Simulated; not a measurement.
Several inputs for Sr3V2O8

Cell: an entry of the Crystallography Open Database (COD) whose atoms were relaxed with PBE, the cell held.

Space group R-3m:H (No. 166); a = 5.6214, c = 20.0997 Å, γ = 120.00°.

| site | Wyckoff | site symmetry | x | y | z |
| --- | --- | --- | --- | --- | --- |
| Sr1 | 3a | -3m | 0.0000 | 0.0000 | 0.0000 |
| Sr2 | 6c | 3m | 0.0000 | 0.0000 | 0.7981 |
| V | 6c | 3m | 0.0000 | 0.0000 | 0.5940 |
| O6 | 6c | 3m | 0.0000 | 0.0000 | 0.6785 |
| O8 | 18h | .m | 0.1665 | 0.8335 | 0.5652 |

One atom of each set is listed; the run and its k-mesh use a cell of 13 atoms with edges of 7.44, 7.44, 7.44 Å.

Reference run. The numbers come from a DFT calculation (PBE, plane waves and PAW, scalar-relativistic, 420 eV cutoff, Γ-centred 5×5×5 k-points, Fermi–Dirac smearing 0.02 eV).

It gives V_zz (10²¹ V/m²) Sr1 -11.92 (η 0.00), O8 -1.83 (η 0.17), V -0.81 (η 0.00), among others. Each of these runs changes the input as listed (caps on SCF iterations aside):

A. basis.ecutwfc: not typed → 700 eV; accuracy: not typed → low; basis.xc_grid: not typed → 1
B. scf.mixing_beta: not typed → 0.3

Task: How does each run end, and how far do the gradients move?

Result: 

| run | Sr1 V_zz (η) | O8 V_zz (η) | V V_zz (η) | largest change of a gradient tensor, all atoms | note |
| --- | --- | --- | --- | --- | --- |
| A | -11.92 (0.00) | -1.83 (0.18) | -0.81 (0.00) | 0.03 | converged |
| B | – | – | – | – | refused: unknown field `mixing_beta` |

Run A moves a gradient tensor by up to 0.03, on Sr2 (V_zz from -10.06 to -10.09). Run B holds a keyword of another program.

Run A changes basis.ecutwfc, accuracy, basis.xc_grid together, so the table can't tell their shares apart.

On the reference run: Without spin–orbit coupling (the program notes it for Sr) the gradients can shift by some per cent, and by up to a factor of two, as the program warns. The database entry as given showed forces above 3 eV/Å or a pressure above 30 GPa, though relaxing it moves no atom far.
